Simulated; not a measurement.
# BP (P6_3mc): further runs

Aim: see how the results for BP move with the level of theory and the settings. Levels: PBE, r2SCAN. Tasks: Born charges and dielectric tensor, phonons, band structure.

Program: an electronic-structure code. These are calculated values, not measurements. Logs are shortened: lines on timing, memory, paths and dates and some standing lists are left out, and cuts for length are marked.

### Step 1. Starting point

It takes space group P6_3mc (No. 186, hexagonal). The conventional cell has a = 3.188 Å, b = 3.188 Å, c = 5.290 Å, α = 90.00°, β = 90.00°, γ = 120.00°. P (site symmetry 3m) is surrounded by 4 B at 1.96 to 1.98 Å. B (site symmetry 3m) is surrounded by 4 P at 1.96 to 1.98 Å.

Measurements of this composition are mostly on another form, of space group No. 216.

### Step 2. Born charges and dielectric tensor, PBE

input.yaml

```yaml
crystal:
  lattice:
    - [3.1883156361, 0.0, 0.0]
    - [-1.5941578181, 2.7611623362, 0.0]
    - [0.0, 0.0, 5.29007353]
  atoms:
    - { symbol: P, position: [0.3333333333, 0.6666666667, 0.37459266] }
    - { symbol: P, position: [0.6666666667, 0.3333333333, 0.87459266] }
    - { symbol: B, position: [0.3333333333, 0.6666666667, 0.00040734] }
    - { symbol: B, position: [0.6666666667, 0.3333333333, 0.50040734] }
hamiltonian:
  xc: pbe
  pseudopotentials: { kind: paw }
kpoints:
  mp_grid: { grid: [8, 8, 4] }
scf:
  occupations: { method: fixed }
output:
  eigenvalues: true
dielectric:
  method: response
```

Potentials or basis: built-in PAW.

On the command line:

```
$ dft run input.yaml --threads 2 --pin off --max-ram 5632MiB --backend cpu --events-out ev --progress --plain --runs-dir out
```

Log:

```text
Warning: RAYON_NUM_THREADS=2 ignored (pool sized by the plan → 2); use --threads N
Engine: dft, x86_64-unknown-linux-gnu
Pseudopotentials: kind: paw
Pseudopotential: P, paw, valence charge 5, recommended cutoff 420 eV (normal), P.paw
Pseudopotential: B, paw, valence charge 3, recommended cutoff 420 eV (normal), B.paw
Functional definition: PBE
  parameter kappa = 0.804
  parameter beta = 0.06672455060314922
  exchange = pbe_x(kappa = kappa, mu = beta*pi^2/3)
  correlation = pbe_c(beta = beta)
Crystal: 4 atoms, lattice volume = 46.571 Å³
Basis set: ecut = 420 eV, 917 PW (Γ), exchange–correlation on 48×48×72 points (8 copies of the dense FFT grid, shifted against one another)
Bands: 12, of which v1, the nominal top of the filled ones, is band 8 counted from 1 (7 counted from 0)
Symmetry: 12 space group operations
k-points: 78 of 256 (irreducible under 2 space group operations, time reversal used)
Non-local potential: P, projectors of the file, l = 0: 2, l = 1: 2, l = 2: 2
Non-local potential: B, projectors of the file, l = 0: 2, l = 1: 2, l = 2: 1
PAW form: soft (Blöchl's): semilocal exchange-correlation on the pseudo side does not see the compensation charge
PAW one-centre angular grid: P, 110 points (default); XC on 64 Gauss nodes
PAW one-centre angular grid: B, 110 points (default); XC on 64 Gauss nodes
Initial density: superposition of atomic densities (neutral atoms: chi_scale 0, normalization atom), corrected by the library's trained network
Initial wavefunctions: pseudopotential atomic-orbital guess
Functional: x = pbe(κ = 0.804, μ = 0.2195149727645171), c = pbe(β = 0.06672455060314922)
SCF iter   1: F=—  HF=-1824.845398 eV  |F-HF|=—  |Δ(HF+E_count)|=         —  Δρ=1.65e-3  dr2=7.44e-4  ethr=1.77e-3  ⟨swp⟩=4.9  Hψ=5479  notcnv=0  defer=149
preconditioner: auto → none  [insulator: Δε(μ)=1.180 eV  Ē_g=10.742 eV  n_scr=8 (ndim 8)  ℏωp=21.8 eV  f_vac=0.000  ε∞_Penn≈5.1]
SCF iter   2: F=—  HF=-1824.845827 eV  |F-HF|=—  |Δ(HF+E_count)|=   4.29e-4  Δρ=7.87e-4  dr2=1.68e-4  ethr=4.65e-6  ⟨swp⟩=2.2  Hψ=2313  notcnv=0  defer=156
SCF iter   3: F=—  HF=-1824.845863 eV  |F-HF|=—  |Δ(HF+E_count)|=   3.57e-5  Δρ=3.13e-4  dr2=1.98e-5  ethr=1.05e-6  ⟨swp⟩=2.3  Hψ=1459  notcnv=0  defer=155
SCF iter   4: F=—  HF=-1824.845882 eV  |F-HF|=—  |Δ(HF+E_count)|=   1.85e-5  Δρ=6.96e-5  dr2=1.66e-6  ethr=1.24e-7  ⟨swp⟩=2.0  Hψ=1544  notcnv=0  defer=145
SCF iter   5: F=—  HF=-1824.845882 eV  |F-HF|=—  |Δ(HF+E_count)|=   3.55e-7  Δρ=5.84e-6  dr2=1.59e-8  ethr=1.04e-8  ⟨swp⟩=2.1  Hψ=1465  notcnv=0  defer=142
SCF iter   6: F=—  HF=-1824.845882 eV  |F-HF|=—  |Δ(HF+E_count)|=   4.78e-9  Δρ=8.53e-7  dr2=3.19e-10  ethr=9.95e-11  ⟨swp⟩=2.1  Hψ=1536  notcnv=0  defer=142
SCF iter   7: F=-1824.845882 eV  HF=-1824.845882 eV  |F-HF|=1.59e-12  |Δ(HF+E_count)|=  9.87e-11  Δρ=6.66e-8  dr2=1.45e-12  ethr=1.00e-12  ⟨swp⟩=6.2  Hψ=4027  notcnv=0
SCF 1 converged in 7 iterations: F = -1824.845882 eV  dr2 = 1.45e-12
NSCF: frozen V_eff on 2 k-points
DFPT response loops at Γ: preconditioner auto → Resta (q_TF=auto, 2.283 Å⁻¹)  ε∞=7.1 (no band partly filled); β = 1.00, the filter's whole step (`scf.mixing.beta` (0.50) is not read by the response loops at its default; to damp them type it under 1.00, their step now; it binds the ground state too); Broyden in place of MSR1
── the response to a field inside a basis, on 10×10×6 k-points: an SCF that follows is theirs, and a resumed run solves both again ──
Bands: 9, of which v1, the nominal top of the filled ones, is band 8 counted from 1 (7 counted from 0)
k-points: 90 of 600 (irreducible under 4 space group operations, time reversal used)
Initial density: handed on by an earlier stage of this run
Initial wavefunctions: pseudopotential atomic-orbital guess (no wavefunctions were taken with the density)
Eigensolver: Dense (90 Hₖ)
SCF iter   1: F=—  HF=-1824.847933 eV  |F-HF|=—  |Δ(HF+E_count)|=         —  Δρ=1.49e-4  dr2=2.86e-6  ethr=1.00e-1
preconditioner: auto → none  [insulator: Δε(μ)=1.358 eV  Ē_g=9.266 eV  n_scr=8 (ndim 8)  ℏωp=21.8 eV  f_vac=0.000  ε∞_Penn≈6.5]
SCF iter   2: F=—  HF=-1824.847936 eV  |F-HF|=—  |Δ(HF+E_count)|=   2.77e-6  Δρ=7.50e-5  dr2=6.48e-7  ethr=1.79e-8
SCF iter   3: F=-1824.847937 eV  HF=-1824.847937 eV  |F-HF|=7.99e-10  |Δ(HF+E_count)|=   1.03e-6  Δρ=4.02e-6  dr2=3.59e-9  ethr=4.05e-9
SCF 1 converged in 3 iterations: F = -1824.847937 eV  dr2 = 3.59e-9
DFPT response loops at Γ: preconditioner auto → Resta (q_TF=auto, 2.283 Å⁻¹)  ε∞=6.6 (no band partly filled); β = 1.00, the filter's whole step (`scf.mixing.beta` (0.50) is not read by the response loops at its default; to damp them type it under 1.00, their step now; it binds the ground state too); Broyden in place of MSR1
SCF converged after 7 iterations
Free energy (F): -1824.845882 eV
Harris-Foulkes:  -1824.845882 eV  (|F-HF|=1.59e-12)
Internal energy: -1824.845882 eV  (E = F + TS)
E sigma→0 (E₀):  -1824.845882 eV
Fermi energy:    9.616038 eV
--- Per-component energies (eV) ---
  E_band       = 44.900808
  E_kinetic    = 243.745498
  E_local      = -136.635775  (includes V_loc(G=0)·N_el)
  E_nonlocal   = 90.064810
  E_hartree    = 34.685818
  E_xc         = -189.834011
  E_vxc        = -201.218723  (∫ρ·V_xc dr)
  E_paw        = -1295.939924  (= ΣΔE_a)
  E_vpaw       = -20.426641  (= ΣTr[D̂ρ^β])
  E_aug_tail   = 0.000001  (compensation charges beyond the density's cutoff)
  E_ewald      = -570.932300
  E_smearing   = -0.000000  (= −TS)
  E_closure    = 0.000000  (closes the sum)
  Σ components = -1824.845882   (vs F -1824.845882, Δ=0.00e0)
--- Band table (eV; the first three rows and the last of 78) ---
  k-point 0: bands = ["-6.1910", "-2.9531", "0.2392", "7.4964", "7.4964", "9.1770", "9.6160", "9.6160", "12.3617", "12.3617", "12.8139", "12.8276"]
  k-point 1: bands = ["-5.9151", "-3.8740", "1.6661", "7.3368", "7.7149", "7.7149", "9.1433", "9.1433", "12.8173", "12.8173", "12.9704", "13.3857"]
  k-point 2: bands = ["-5.1066", "-5.1066", "4.3626", "4.3626", "8.3257", "8.3257", "8.3257", "8.3257", "13.3104", "13.3104", "13.7679", "13.7679"]
  k-point 77: bands = ["-2.4156", "-2.4156", "1.6613", "1.6613", "4.0668", "4.0668", "6.4390", "6.4390", "12.8873", "12.8873", "15.1183", "15.1183"]
--- Dielectric response (ions clamped): 3 representative field directions + reference, inside a basis on a mesh of 600 k-points (Σ response iterations 9) ---
  ε∞ (high-frequency dielectric tensor):
        8.919577     0.000000    -0.000000
        0.000000     8.919577     0.000000
       -0.000000     0.000000     9.445831
  Born effective charges Z* (e; rows j = field, columns β = displacement):
    site 0:
         0.55201    0.00000   -0.00000
         0.00000    0.55201    0.00000
        -0.00000   -0.00000    0.54810
    site 1:
         0.55201    0.00000   -0.00000
         0.00000    0.55201    0.00000
         0.00000    0.00000    0.54810
    site 2:
        -0.55201   -0.00000   -0.00000
        -0.00000   -0.55201   -0.00000
         0.00000   -0.00000   -0.54810
    site 3:
        -0.55201   -0.00000    0.00000
        -0.00000   -0.55201   -0.00000
        -0.00000   -0.00000   -0.54810
  Z* charge neutrality: 9.724e-3 e pre-enforcement
  solved inside a basis spanned on kpoints, on 10×10×6 k-points, its susceptibility summed on 14×14×8: ε∞ is read to err by 5.0e-2, Z* by 9.1e-3 e (field_mesh: kpoints solves on kpoints); Z* is corrected for what the basis lacks
```

Wall time 32 s (2 threads of Intel Xeon at 2.70GHz, shared host); peak memory 0.58 GiB.

Results:

* Free energy: -1824.8459 eV
* Band gap on the k mesh: 1.18 eV, indirect (least direct gap 2.75 eV)
* Electronic dielectric tensor (diagonal): 8.92, 8.92, 9.45
* Born charges (mean of the diagonal): P +0.55; B -0.55 e

Electronic dielectric tensor:
```
8.92 0.00 0.00
0.00 8.92 0.00
0.00 0.00 9.45
```

Born effective charge tensors (e):
atom 1, P
```
0.55 0.00 0.00
0.00 0.55 0.00
0.00 0.00 0.55
```
atom 2, P
```
0.55 0.00 0.00
0.00 0.55 0.00
0.00 0.00 0.55
```
atom 3, B
```
-0.55  0.00  0.00
 0.00 -0.55  0.00
 0.00  0.00 -0.55
```
atom 4, B
```
-0.55  0.00  0.00
 0.00 -0.55  0.00
 0.00  0.00 -0.55
```

### Step 3. Phonons, PBE

Edit input.yaml of step 2 so:

```diff
@@ -17,5 +17,5 @@
   occupations: { method: fixed }
-output:
-  eigenvalues: true
-dielectric:
-  method: response
+phonons:
+  method: dfpt
+  dielectric: true
+  rigid_motions: translations
```

Potentials or basis: built-in PAW.

On the command line:

```
$ dft run input.yaml --threads 2 --pin off --max-ram 5632MiB --backend cpu --events-out ev --progress --plain --runs-dir out
```

Log:

```text
Warning: RAYON_NUM_THREADS=2 ignored (pool sized by the plan → 2); use --threads N
Engine: dft, x86_64-unknown-linux-gnu
Pseudopotentials: kind: paw
Pseudopotential: P, paw, valence charge 5, recommended cutoff 420 eV (normal), P.paw
Pseudopotential: B, paw, valence charge 3, recommended cutoff 420 eV (normal), B.paw
Functional definition: PBE
  parameter kappa = 0.804
  parameter beta = 0.06672455060314922
  exchange = pbe_x(kappa = kappa, mu = beta*pi^2/3)
  correlation = pbe_c(beta = beta)
Crystal: 4 atoms, lattice volume = 46.571 Å³
Basis set: ecut = 420 eV, 917 PW (Γ), exchange–correlation on 48×48×72 points (8 copies of the dense FFT grid, shifted against one another)
Bands: 12, of which v1, the nominal top of the filled ones, is band 8 counted from 1 (7 counted from 0)
Symmetry: 12 space group operations
k-points: 78 of 256 (irreducible under 2 space group operations, time reversal used)
Non-local potential: P, projectors of the file, l = 0: 2, l = 1: 2, l = 2: 2
Non-local potential: B, projectors of the file, l = 0: 2, l = 1: 2, l = 2: 1
PAW form: soft (Blöchl's): semilocal exchange-correlation on the pseudo side does not see the compensation charge
PAW one-centre angular grid: P, 110 points (default); XC on 64 Gauss nodes
PAW one-centre angular grid: B, 110 points (default); XC on 64 Gauss nodes
Initial density: superposition of atomic densities (neutral atoms: chi_scale 0, normalization atom), corrected by the library's trained network
Initial wavefunctions: pseudopotential atomic-orbital guess
Functional: x = pbe(κ = 0.804, μ = 0.2195149727645171), c = pbe(β = 0.06672455060314922)
SCF iter   1: F=—  HF=-1824.845398 eV  |F-HF|=—  |Δ(HF+E_count)|=         —  Δρ=1.65e-3  dr2=7.44e-4  ethr=1.77e-3  ⟨swp⟩=4.9  Hψ=5479  notcnv=0  defer=149
preconditioner: auto → none  [insulator: Δε(μ)=1.180 eV  Ē_g=10.742 eV  n_scr=8 (ndim 8)  ℏωp=21.8 eV  f_vac=0.000  ε∞_Penn≈5.1]
SCF iter   2: F=—  HF=-1824.845827 eV  |F-HF|=—  |Δ(HF+E_count)|=   4.29e-4  Δρ=7.87e-4  dr2=1.68e-4  ethr=4.65e-6  ⟨swp⟩=2.2  Hψ=2313  notcnv=0  defer=156
SCF iter   3: F=—  HF=-1824.845863 eV  |F-HF|=—  |Δ(HF+E_count)|=   3.57e-5  Δρ=3.13e-4  dr2=1.98e-5  ethr=1.05e-6  ⟨swp⟩=2.3  Hψ=1459  notcnv=0  defer=155
SCF iter   4: F=—  HF=-1824.845882 eV  |F-HF|=—  |Δ(HF+E_count)|=   1.85e-5  Δρ=6.96e-5  dr2=1.66e-6  ethr=1.24e-7  ⟨swp⟩=2.0  Hψ=1544  notcnv=0  defer=145
SCF iter   5: F=—  HF=-1824.845882 eV  |F-HF|=—  |Δ(HF+E_count)|=   3.55e-7  Δρ=5.84e-6  dr2=1.59e-8  ethr=1.04e-8  ⟨swp⟩=2.1  Hψ=1465  notcnv=0  defer=142
[... 77 lines left out ...]
        -0.55201   -0.00000    0.00000
        -0.00000   -0.55201   -0.00000
        -0.00000   -0.00000   -0.54810
  Z* charge neutrality: 9.724e-3 e pre-enforcement
  solved inside a basis spanned on kpoints, on 10×10×6 k-points, its susceptibility summed on 14×14×8: ε∞ is read to err by 5.0e-2, Z* by 9.1e-3 e (field_mesh: kpoints solves on kpoints); Z* is corrected for what the basis lacks
  optical modes at Γ without the LO–TO term, one row a degenerate level:
      ω (cm⁻¹)  modes    IR ((D/Å)²/amu)
        214.25      2             0.0000
        512.44      1             0.0000
        758.56      1             0.0000
        765.19      2             0.0000
        794.53      1             1.7298
        805.26      2             3.5092
  optical modes at Γ + LO–TO along q̂ = [1.0000, 0.0000, 0.0000]:
      ω (cm⁻¹)  modes    IR ((D/Å)²/amu)
        214.25      2             0.0000
        512.44      1             0.0000
        758.56      1             0.0000
        765.19      2             0.0000
        794.53      1             1.7298
        805.26      1             1.7546
        810.84      1             1.7546
  optical modes at Γ + LO–TO along q̂ = [0.0000, 1.0000, 0.0000]:
      ω (cm⁻¹)  modes    IR ((D/Å)²/amu)
        214.25      2             0.0000
        512.44      1             0.0000
        758.56      1             0.0000
        765.19      2             0.0000
        794.53      1             1.7298
        805.26      1             1.7546
        810.84      1             1.7546
  optical modes at Γ + LO–TO along q̂ = [0.0000, 0.0000, 1.0000]:
      ω (cm⁻¹)  modes    IR ((D/Å)²/amu)
        214.25      2             0.0000
        512.44      1             0.0000
        758.56      1             0.0000
        765.19      2             0.0000
        799.79      1             1.7298
        805.26      2             3.5092
```

optical_modes.tsv:

```text
# format = dft-optical-modes/1
[... 10 lines left out ...]
0e0	0e0	0e0	7.945339683845249e2	1	1.7297870757018416e0	1.3405398314210108e-31	1.041351942316095e-31	-1.002547800757262e-16	8.089381921729201e-32	-7.787945386722517e-17	7.497741351987919e-2
0e0	0e0	0e0	8.052609890661611e2	2	3.5092289077169885e0	7.605355325107149e-2	-6.938893903907228e-18	9.842137140177101e-17	7.605355325107153e-2	7.573027389695403e-17	2.027760712533934e-31
[... 18 lines left out ...]
0e0	0e0	1e0	7.997943759941511e2	1	1.7297870757018439e0	1.9417755899849028e-31	8.890798235819654e-31	-1.2066039589405699e-16	4.070825366110842e-30	-5.524671545369069e-16	7.497741351987929e-2
0e0	0e0	1e0	8.052609890661611e2	2	3.5092289077169885e0	7.605355325107147e-2	1.9081958235744878e-17	1.1765551643737497e-16	7.605355325107159e-2	5.365716279430209e-16	3.967624385219863e-30
```

second_order_force_constants.tsv:

```text
# format = dft-second-order-force-constants/2
# a1_ang = 3.188315636131326e0 2.886747905971043e-11 0e0
[... 50 lines left out ...]
1	1	0	0	0	1	1.9458905884867324e1	1.4190042872987598e-15	1.7290661632365254e-16	1.4190042872987598e-15	1.945890588486732e1	7.201242859914941e-16	1.7290661632365252e-16	7.201242859914941e-16	2.428787577625567e1
[... 8 lines left out ...]
3	2	0	0	0	2	4.606197956204241e-1	3.7007474481364015e-17	-4.5862087892554814e-17	3.700733264072334e-17	4.6061979562042416e-1	1.7046270056974333e-17	-4.5862053703106097e-17	1.704643990472676e-17	-2.1248005814949806e0
3	3	0	0	0	3	1.8647822203559624e1	1.3530845016452217e-15	1.1855247756712323e-16	1.3530845016452215e-15	1.8647822203559624e1	6.901079209855468e-16	1.1855247756712323e-16	6.901079209855468e-16	2.0727539732548298e1
```

Wall time 46 s (2 threads of Intel Xeon at 2.70GHz, shared host); peak memory 0.6 GiB.

Results:

| Item | Value |
| --- | --- |
| Free energy | -1824.8459 eV |
| Band gap on the k mesh | 1.18 eV, indirect (least direct gap 2.75 eV) |
| Electronic dielectric tensor (diagonal) | 8.92, 8.92, 9.45 |
| Born charges (mean of the diagonal) | P +0.55; B -0.55 e |
| Highest phonon frequency at Γ, LO-TO splitting left out | 805 cm⁻¹ |
| Static dielectric tensor (diagonal) | 9.04, 9.04, 9.57 |

Phonon frequencies in cm⁻¹ (negative: imaginary):
```tsv
q point	frequencies
(0.000, 0.000, 0.000)	0 0 0 214 214 512 759 765 765 795 805 805
```

Electronic dielectric tensor:
```
8.92 0.00 0.00
0.00 8.92 0.00
0.00 0.00 9.45
```

Born effective charge tensors (e):
atom 1, P
```
0.55 0.00 0.00
0.00 0.55 0.00
0.00 0.00 0.55
```
atom 2, P
```
0.55 0.00 0.00
0.00 0.55 0.00
0.00 0.00 0.55
```
atom 3, B
```
-0.55  0.00  0.00
 0.00 -0.55  0.00
 0.00  0.00 -0.55
```
atom 4, B
```
-0.55  0.00  0.00
 0.00 -0.55  0.00
 0.00  0.00 -0.55
```

Static dielectric tensor, electrons and zone-centre modes:
```
9.04 0.00 0.00
0.00 9.04 0.00
0.00 0.00 9.57
```

A k mesh can miss the band edges. PBE gaps usually lie below the measured ones, often by a third to a half.

(Continued in part 2 of 2.)
